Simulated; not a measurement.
**BAs: equation of state with exchange-only PBE**

BAs:

```
CELL_PARAMETERS angstrom
0.00000 2.38850 2.38850
2.38850 0.00000 2.38850
2.38850 2.38850 0.00000
ATOMIC_POSITIONS crystal
As 0.75000 0.75000 0.75000
B 0.00000 0.00000 0.00000
```

```json
{
  "Program": "unnamed code",
  "Task": "equation of state",
  "Functional": "exchange-only PBE",
  "Potentials or basis": "built-in PAW",
  "Cutoff": "420 eV",
  "Density cutoff": "1680 eV",
  "k mesh": "10 × 10 × 10",
  "Occupations": "fermi-dirac, width 0.05 eV",
  "Spin": "no spin polarisation"
}
```

The equilibrium volume is 15.61 Å³/atom (rough: see the caveat) and the bulk modulus is 95 GPa (rough).

Energy against volume, from the lowest point:
| volume (Å³/atom) | energy (meV/atom) |
| --- | --- |
| 12.809 | 180.19 |
| 13.081 | 135.35 |
| 13.354 | 97.21 |
| 13.626 | 65.09 |
| 13.899 | 38.52 |
| 14.171 | 16.97 |
| 14.444 | 0.00 |

All runs of the series together: 6.1 s on 2 threads of AMD EPYC 7B13 (Zen 3), with other jobs on the host.

Caveat: the potentials were made for another functional, which shifts forces and pressure; the minimum lies near or beyond the end of the volumes run.
